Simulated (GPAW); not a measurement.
# TiTe2 (P-3m1) in GPAW: a series of runs

One crystal, TiTe2, is run at these levels: LDA, r2SCAN, PBEsol; tasks: equation of state, band structure.

All numbers are computed with GPAW 26.7.0; they aren't measurements. Logs are shortened: lines on timing, memory, paths and dates and some standing lists are left out, and cuts for length are marked. The log counts tension as positive stress, the text compression.

## 1. The crystal as given

It takes space group P-3m1 (No. 164, trigonal). Conventional cell: a = 3.777 Å, b = 3.777 Å, c = 6.498 Å, α = 90.00°, β = 90.00°, γ = 120.00°. Te (site symmetry 3m) has 3 Ti at 2.77 Å as nearest neighbours. Ti (site symmetry -3m) is surrounded by 6 Te at 2.77 Å.

## 2. Equation of state, LDA

File run.py:

```python
from ase import Atoms
from ase.eos import EquationOfState
from ase.io import Trajectory
from ase.units import GPa
from gpaw import GPAW, PW

atoms = Atoms(['Te', 'Te', 'Ti'],
              cell=[[3.777, 0.0, 0.0],
                    [-1.8885, 3.2709779501, 0.0],
                    [0.0, 0.0, 6.498]],
              scaled_positions=[[0.3333333333, 0.6666666667, 0.7372],
                                [0.6666666667, 0.3333333333, 0.2628],
                                [0.0, 0.0, 0.0]],
              pbc=True)

traj = Trajectory('eos.traj', 'w')
volumes, energies = [], []
for x in [0.94, 0.96, 0.98, 1.0, 1.02, 1.04, 1.06]:
    a = atoms.copy()
    a.set_cell(atoms.cell * x**(1 / 3), scale_atoms=True)
    calc = GPAW(mode=PW(600),
                xc='LDA',
                kpts={'size': (7, 7, 4), 'gamma': True},
                occupations={'name': 'fermi-dirac', 'width': 0.05},
                nbands=24,
                convergence={'density': 1e-05, 'energy': 1e-05},
                maxiter=150,
                txt=f'eos-{x:.2f}.txt')
    a.calc = calc
    energies.append(a.get_potential_energy(force_consistent=True))
    volumes.append(a.get_volume())
    p = -a.get_stress()[:3].mean() / GPa
    calc.write(f'eos-{x:.2f}.gpw')
    traj.write(a)
    print(f'{x:.2f} {volumes[-1]:10.4f} A^3 {energies[-1]:14.6f} eV {p:9.3f} GPa', flush=True)

v0, e0, B = EquationOfState(volumes, energies, eos='birchmurnaghan').fit()
print(f'V0 = {v0:.4f} A^3, E0 = {e0:.6f} eV, B0 = {B / GPa:.2f} GPa')
```

Potentials or basis: the program's PAW data sets (release 1.2.1) made for this functional, pw.

Launch:

```bash
$ OMP_NUM_THREADS=1 python run.py
```

The log of the run:

```text
__  _  _
 | _ |_)|_||  |
 |__||  | ||/\| - 26.7.0

Input parameters:
  mode=PW(ecut=600.0),
  convergence={'density': 1e-05, 'energy': 1e-05},
  kpts=MonkhorstPack(size=(7, 7, 4), gamma=True),
  maxiter=150,
  nbands=24,
  occupations=Occupations(name='fermi-dirac', width=0.05),
  xc=XC(name='LDA')

Diagonalizing LCAO Hamiltonian
Converting LCAO to pw mode

        Te

            Te

       Ti

Atoms  # Å, Bohr magnetons
|   | symbol |         x |        y |        z |    initial magnetic moments |
|---|--------|-----------|----------|----------|-----------------------------|
| 0 |     Te | -0.000000 | 2.136136 | 4.692536 | ( 0.0000,  0.0000,  0.0000) |
| 1 |     Te |  1.849948 | 1.068068 | 1.672814 | ( 0.0000,  0.0000,  0.0000) |
| 2 |     Ti |  0.000000 | 0.000000 | 0.000000 | ( 0.0000,  0.0000,  0.0000) |

Unit cell  # Å
| periodic |         x |        y |        z |  lengths |     angles |
|----------|-----------|----------|----------|----------|------------|
|      yes |  3.699897 | 0.000000 | 0.000000 | 3.699897 |  90.000000 |
|      yes | -1.849948 | 3.204205 | 0.000000 | 3.699897 |  90.000000 |
|      yes |  0.000000 | 0.000000 | 6.365351 | 6.365351 | 120.000000 |

Number of symmetries: 12
Symmetry operations  # r_c * U_cc + t_c -> r_c
|    | kind |            matrix            |
|----|------|------------------------------|
|  0 |  σ   |  1, 1, 0,  0,-1, 0,  0, 0, 1 |
|  1 |  S6  |  1, 1, 0, -1, 0, 0,  0, 0,-1 |
|  2 |  E   |  1, 0, 0,  0, 1, 0,  0, 0, 1 |
|  3 |  C2  |  1, 0, 0, -1,-1, 0,  0, 0,-1 |
|  4 |  C2  |  0, 1, 0,  1, 0, 0,  0, 0,-1 |
|  5 |  C3  |  0, 1, 0, -1,-1, 0,  0, 0, 1 |
|  6 |  S6  |  0,-1, 0,  1, 1, 0,  0, 0,-1 |
|  7 |  σ   |  0,-1, 0, -1, 0, 0,  0, 0, 1 |
|  8 |  σ   | -1, 0, 0,  1, 1, 0,  0, 0, 1 |
|  9 |  i   | -1, 0, 0,  0,-1, 0,  0, 0,-1 |
| 10 |  C3  | -1,-1, 0,  1, 0, 0,  0, 0, 1 |
| 11 |  C2  | -1,-1, 0,  0, 1, 0,  0, 0,-1 |

BZ-sampling:
  Number of BZ points: 196
  Number of IBZ points: 28

  Monkhorst-Pack size: [7, 7, 4]
  Monkhorst-Pack shift: [0.0, 0.0, 0.125]

K-points  # in reciprocal-cell coordinates
|     |                                coordinates |     weight |
|-----|--------------------------------------------|------------|
|   0 | (  0.00000000,   0.00000000,   0.00000000) | 0.00510204 |
|   1 | (  0.00000000,   0.00000000,   0.25000000) | 0.01020408 |
|   2 | (  0.00000000,   0.00000000,   0.50000000) | 0.00510204 |
|   3 | (  0.14285714,   0.00000000,  -0.25000000) | 0.03061224 |
|   4 | (  0.14285714,   0.00000000,   0.00000000) | 0.03061224 |
|   5 | (  0.14285714,   0.00000000,   0.25000000) | 0.03061224 |
|   6 | (  0.14285714,   0.00000000,   0.50000000) | 0.03061224 |
|   7 | (  0.28571429,  -0.14285714,   0.00000000) | 0.03061224 |
|   8 | (  0.28571429,  -0.14285714,   0.25000000) | 0.06122449 |
|   9 | (  0.28571429,  -0.14285714,   0.50000000) | 0.03061224 |
| ... |                                            |            |
|  27 | (  0.42857143,   0.42857143,   0.50000000) | 0.03061224 |

Plane wave coefficients: 2548
Cutoff: 600.0 eV

Spin-components: 1 (collinear spins)
Bands:           24
Projectors:      16
Spin-degeneracy: 2
Datatype:        complex128

Parallelization:
  kpt:    1
  domain: 1
  band:   1

Density:
  Valence electrons: 24.0
  Components: 1
  Grid points: [21 21 36]
  Charge: 0.0  # |e|

Potential:
  Grid points: [21 21 36]

species:
  Te:
    name:    Tellurium
    Z:       52.0
    valence: 6
    core:    46
    charge:  0.0  # [|e|]
    compensation charges:
      type: gauss
      rc: 0.36  # [Å]
      lmax: 2
    cutoffs:
      filter: 2.09  # [Å]
      core: 3.17  # [Å]
    projectors
    | kind |    occ | energy [eV] | rcut [Å] |
    |------|--------|-------------|----------|
    |   5s |  2.000 |     -15.337 |    1.180 |
    |   5p |  4.000 |      -6.113 |    1.196 |
    |    s |        |      11.875 |    1.180 |
    |    p |        |      21.098 |    1.196 |
    |    d |        |       0.000 |    1.238 |

    Using partial waves for Te as LCAO basis

  Ti:
    name:    Titanium
    Z:       22.0
    valence: 12
    core:    10
    charge:  0.0  # [|e|]
    compensation charges:
      type: gauss
      rc: 0.38  # [Å]
      lmax: 2
    cutoffs:
      filter: 2.23  # [Å]
      core: 1.02  # [Å]
    projectors
    | kind |    occ | energy [eV] | rcut [Å] |
    |------|--------|-------------|----------|
    |   3s |  2.000 |     -62.257 |    1.270 |
    |   4s |  2.000 |      -4.593 |    1.270 |
    |   3p |  6.000 |     -38.791 |    1.058 |
    |   4p |  0.000 |      -1.536 |    1.058 |
    |   3d |  2.000 |      -4.463 |    1.058 |
    |    d |        |      22.748 |    1.058 |

    Using partial waves for Ti as LCAO basis

Reference energy: -392448.941346  # eV

eigensolver:
  PPCG
  Converge bands: occupied
  niter=2

density mixing:
  MSR1-Mixer
  Pratt-step length: 0.05
  Maximum mixing coefficient: 0.75
  Old densities: 10
  SVD Regularization: 0.005
  Good broyden scale: 1.0
  Trust region scale: 1.0
  Backstep threshold: 4.0
  History deletion threshold: 6.0
  Fourier metric: weight=20.0, sigma=0.015

occupation numbers:
  Fermi-Dirac:
    width: 0.0500  # eV

poisson solver:
  ecut: 4800.0  # eV

xc functional:
  name: None

convergence criteria:
- Maximum integral of absolute [dens]ity change: 1e-05 electrons / valence electron
- Maximum [total energy] change in last 3 cyles: 1e-05 eV / valence electron
- Maximum integral of absolute [eigenst]ate change: 4e-08 eV^2 / valence electron
maximum number of iterations: 150

SCF iterations
|iter     | |      energy | eigst |  dens |
|---------|-|-------------|-------|-------|
|iter:   1| |  -17.691166 | +0.09 |       |
|iter:   2| |  -17.617209 | -2.24 | -1.22 |
|iter:   3| |  -17.544692 | -1.76 | -1.27 |
|iter:   4| |  -17.423561 | -2.75 | -1.37 |
|iter:   5| |  -17.422642 | -3.70 | -1.87 |
|iter:   6| |  -17.421804 | -4.30 | -2.14 |
|iter:   7| |  -17.421783 | -5.04 | -2.98 |
|iter:   8| |  -17.421781c| -6.67 | -3.73 |
|iter:   9| |  -17.421781c| -7.96c| -4.47 |
|iter:  10| |  -17.421781c| -8.42c| -5.14c|

Converged in 10 steps
Energy contributions relative to reference atoms: (reference = -392448.941346)

Energy contributions:
  Kinetic:          29.999016
  Coulomb:         -28.760021
  Zero:              0.221229
  External:          0.000000
  Xc:              -18.876731
  Entropy:          -0.010550
  Spinorbit:         0.000000
  ----------------------------
  Free energy:     -17.427057
  Extrapolated:    -17.421781

dipole moment: (-5.903821, -10.225719, -20.314023)  # |e|*Ang

Fermi level: 7.015
Eigenvalues  # (at kpt = [0.000, 0.000, 0.000])
| band index |      eig [eV] | occ [0-2] |
|------------|---------------|-----------|
|          0 |       -49.643 |     2.000 |
|          1 |       -26.230 |     2.000 |
|          2 |       -26.230 |     2.000 |
|          3 |       -26.219 |     2.000 |
|          4 |        -5.712 |     2.000 |
|          5 |        -4.034 |     2.000 |
|          6 |         1.526 |     2.000 |
|          7 |         5.310 |     2.000 |
|          8 |         5.310 |     2.000 |
|          9 |         7.362 |     0.002 |
|         10 |         7.461 |     0.000 |
|         11 |         7.461 |     0.000 |
|         12 |         7.784 |     0.000 |
|         13 |         8.308 |     0.000 |
|         14 |         8.308 |     0.000 |
|         15 |        10.408 |     0.000 |
|         16 |        10.408 |     0.000 |
|        ... |               |           |
|         23 |        18.075 |     0.000 |

No gap
No difference between direct/indirect transitions

Stress tensor  # eV/Ang^3
|        x |         y |         z |
|----------|-----------|-----------|
| 0.003991 |  0.000000 |  0.000000 |
| 0.000000 |  0.003991 | -0.000000 |
| 0.000000 | -0.000000 |  0.001722 |

# Writing to eos-0.94.gpw (mode='')
```

Wall time 2.6 min (1 thread of Intel Xeon Platinum 8488C (Sapphire Rapids), shared host); peak memory 0.35 GiB.

What came out:

- Equilibrium volume: 25.05 Å³/atom (rough: see the caveat)
- Bulk modulus at fixed shape and positions: 75 GPa (rough)

Energy against volume, from the lowest point:
| volume (Å³/atom) | energy (meV/atom) |
| --- | --- |
| 25.154 | 0.00 |
| 25.689 | 3.53 |
| 26.225 | 11.70 |
| 26.760 | 24.10 |
| 27.295 | 40.22 |
| 27.830 | 59.72 |
| 28.365 | 82.22 |

Caveat: the minimum lies near or beyond the end of the volumes run; the cell was scaled at fixed shape and fractional positions, which overstates the stiffness of a crystal with free parameters, most of all of layers and chains.

## 3. Equation of state, r2SCAN

run.py: that of step 2 with these lines changed.

```diff
@@ -21,3 +21,3 @@
     calc = GPAW(mode=PW(600),
-                xc='LDA',
+                xc='MGGA_X_R2SCAN+MGGA_C_R2SCAN',
                 kpts={'size': (7, 7, 4), 'gamma': True},
```

Potentials or basis: GPAW PAW data sets (gpaw-data 1.2.1), pw.

Launch:

```bash
$ OMP_NUM_THREADS=1 python run.py
```

Wall time 9.9 min (1 thread of Intel Xeon Platinum 8488C (Sapphire Rapids), shared host); peak memory 0.94 GiB.

Results (log left out):

| Item | Value |
| --- | --- |
| Equilibrium volume | 27.07 Å³/atom (rough: see the caveat) |
| Bulk modulus at fixed shape and positions | 65 GPa (rough) |

Energy against volume, from the lowest point:
```tsv
volume (Å³/atom)	energy (meV/atom)
25.154	31.58
25.689	15.54
26.225	5.42
26.760	0.43
27.295	0.00
27.830	3.71
28.365	11.13
```

Caveat: the cell was scaled at fixed shape and fractional positions, which overstates the stiffness of a crystal with free parameters, most of all of layers and chains; the PAW data sets were made with another functional, which shifts forces and pressure a little.

## 4. Band structure, PBEsol

File run.py:

```python
from ase import Atoms
from ase.dft.bandgap import bandgap
from ase.io import write
from ase.units import GPa
from gpaw import GPAW, PW, setup_paths

setup_paths.insert(0, '.')

atoms = Atoms(['Te', 'Te', 'Ti'],
              cell=[[3.777, 0.0, 0.0],
                    [-1.8885, 3.2709779501, 0.0],
                    [0.0, 0.0, 6.498]],
              scaled_positions=[[0.3333333333, 0.6666666667, 0.7372],
                                [0.6666666667, 0.3333333333, 0.2628],
                                [0.0, 0.0, 0.0]],
              pbc=True)

calc = GPAW(mode=PW(600),
            xc='PBEsol',
            kpts={'size': (7, 7, 4), 'gamma': True},
            occupations={'name': 'fermi-dirac', 'width': 0.05},
            nbands=24,
            convergence={'density': 1e-05, 'energy': 1e-05},
            maxiter=150,
            txt='gpaw.txt')
atoms.calc = calc
energy = atoms.get_potential_energy()
forces = atoms.get_forces()
stress = atoms.get_stress()
calc.write('gs.gpw')
write('result.traj', atoms)
print(f'Energy: {energy:.6f} eV')
print('Forces (eV/A):')
print(forces.round(4))
print('Stress (GPa):', (stress / GPa).round(3))
print('Fermi level:', round(calc.get_fermi_level(), 4), 'eV')
print(f'Gap: {bandgap(calc)[0]:.4f} eV, direct: {bandgap(calc, direct=True)[0]:.4f} eV')

path = atoms.cell.bandpath('GMKGALHA,LM,KH', npoints=100, eps=1e-4)
bs_calc = calc.fixed_density(kpts=path, symmetry='off', nbands=40,
                             convergence={'bands': 'CBM+6.0', 'eigenstates': 1e-6}, txt='bands.txt')
bs = bs_calc.band_structure()
bs.write('bs.json')
print(f'Gap on the path: {bandgap(bs_calc)[0]:.4f} eV')
```

Potentials or basis: PAW data sets generated in the run's folder for this functional, pw.

Launch:

```bash
$ gpaw-setup -f PBEsol Te Ti
$ OMP_NUM_THREADS=1 python run.py
```

gpaw.txt:

```text
__  _  _
 | _ |_)|_||  |
 |__||  | ||/\| - 26.7.0

Input parameters:
  mode=PW(ecut=600.0),
  convergence={'density': 1e-05, 'energy': 1e-05},
  kpts=MonkhorstPack(size=(7, 7, 4), gamma=True),
  maxiter=150,
  nbands=24,
  occupations=Occupations(name='fermi-dirac', width=0.05),
  xc=XC(name='PBEsol')

Diagonalizing LCAO Hamiltonian
Converting LCAO to pw mode

        Te

            Te

       Ti

Atoms  # Å, Bohr magnetons
|   | symbol |         x |        y |        z |    initial magnetic moments |
|---|--------|-----------|----------|----------|-----------------------------|
| 0 |     Te | -0.000000 | 2.180652 | 4.790326 | ( 0.0000,  0.0000,  0.0000) |
| 1 |     Te |  1.888500 | 1.090326 | 1.707674 | ( 0.0000,  0.0000,  0.0000) |
| 2 |     Ti |  0.000000 | 0.000000 | 0.000000 | ( 0.0000,  0.0000,  0.0000) |

Unit cell  # Å
| periodic |         x |        y |        z |  lengths |     angles |
|----------|-----------|----------|----------|----------|------------|
|      yes |  3.777000 | 0.000000 | 0.000000 | 3.777000 |  90.000000 |
[... 167 lines left out ...]
Energy contributions relative to reference atoms: (reference = -392621.564804)

Energy contributions:
  Kinetic:          19.991769
  Coulomb:         -20.837770
  Zero:              0.280737
  External:          0.000000
  Xc:              -15.921497
  Entropy:          -0.011036
  Spinorbit:         0.000000
  ----------------------------
  Free energy:     -16.497797
  Extrapolated:    -16.492279

dipole moment: (-6.023355, -10.432756, -20.725316)  # |e|*Ang

Fermi level: 6.479
Eigenvalues  # (at kpt = [0.000, 0.000, 0.000])
| band index |      eig [eV] | occ [0-2] |
|------------|---------------|-----------|
|          0 |       -50.719 |     2.000 |
|          1 |       -27.084 |     2.000 |
|          2 |       -27.084 |     2.000 |
|          3 |       -27.053 |     2.000 |
|          4 |        -5.893 |     2.000 |
|          5 |        -4.386 |     2.000 |
[... 9 lines left out ...]
|         15 |         9.596 |     0.000 |
|         16 |         9.596 |     0.000 |
|        ... |               |           |
|         23 |        16.989 |     0.000 |

No gap
No difference between direct/indirect transitions

Forces  # eV/Ang
|       x |        y |        z |
|---------|----------|----------|
| 0.00000 |  0.00000 |  0.15055 |  # Te   0
| 0.00000 | -0.00000 | -0.15055 |  # Te   1
| 0.00000 |  0.00000 |  0.00000 |  # Ti   2

Stress tensor  # eV/Ang^3
|         x |         y |         z |
|-----------|-----------|-----------|
|  0.017125 | -0.000000 |  0.000000 |
| -0.000000 |  0.017125 | -0.000000 |
|  0.000000 | -0.000000 |  0.015093 |

# Writing to gs.gpw (mode='')
```

stdout:

```text
Energy: -16.492279 eV
Forces (eV/A):
[[ 0.      0.      0.1505]
 [ 0.     -0.     -0.1505]
 [ 0.      0.      0.    ]]
Stress (GPa): [ 2.744  2.744  2.418 -0.     0.    -0.   ]
Fermi level: 6.4791 eV
Gap: 0.0000 eV, direct: 0.0000 eV
Gap on the path: 0.0000 eV
```

Run time: 97 s. Hardware: 1 thread of Intel Xeon Platinum 8488C (Sapphire Rapids), shared host; peak memory 0.46 GiB.

Results:

- Free energy: -16.4978 eV
- Pressure: -2.6 GPa
- Largest force: 0.151 eV/Å
- Band gap along the path: none (metal or under the smearing width)

Forces in eV/Å, atoms in the order of the input:
```
Te   0.000  0.000  0.151
Te   0.000  0.000 -0.151
Ti   0.000  0.000  0.000
```

Stress tensor (GPa, compression positive):
```
-2.74  0.00  0.00
 0.00 -2.74  0.00
 0.00  0.00 -2.42
```

Levels at the corners of the path, in eV from the Fermi level:
```tsv
point	band 10	band 11	band 12	band 13	band 14	band 15
Γ	0.36	0.43	0.43	0.62	1.11	1.11
M	-2.37	-1.71	-1.10	0.04	1.18	1.50
K	-2.33	-2.31	-2.31	0.99	1.46	1.46
Γ	0.36	0.43	0.43	0.62	1.11	1.11
A	-1.56	0.42	0.42	0.79	0.79	1.04
L	-1.98	-0.94	-0.57	-0.25	1.18	1.48
H	-3.20	-1.66	-1.66	1.00	1.02	1.02
A	-1.56	0.42	0.42	0.79	0.79	1.04
L	-1.98	-0.94	-0.57	-0.25	1.18	1.48
M	-2.37	-1.71	-1.10	0.04	1.18	1.50
K	-2.33	-2.31	-2.31	0.99	1.46	1.46
H	-3.20	-1.66	-1.66	1.00	1.02	1.02
```

Caveat: spin-orbit coupling is left out, which moves the levels of the heavy elements; this functional lacks dispersion, which binds the layers, so the pressure and a relaxed spacing across them are unreliable.
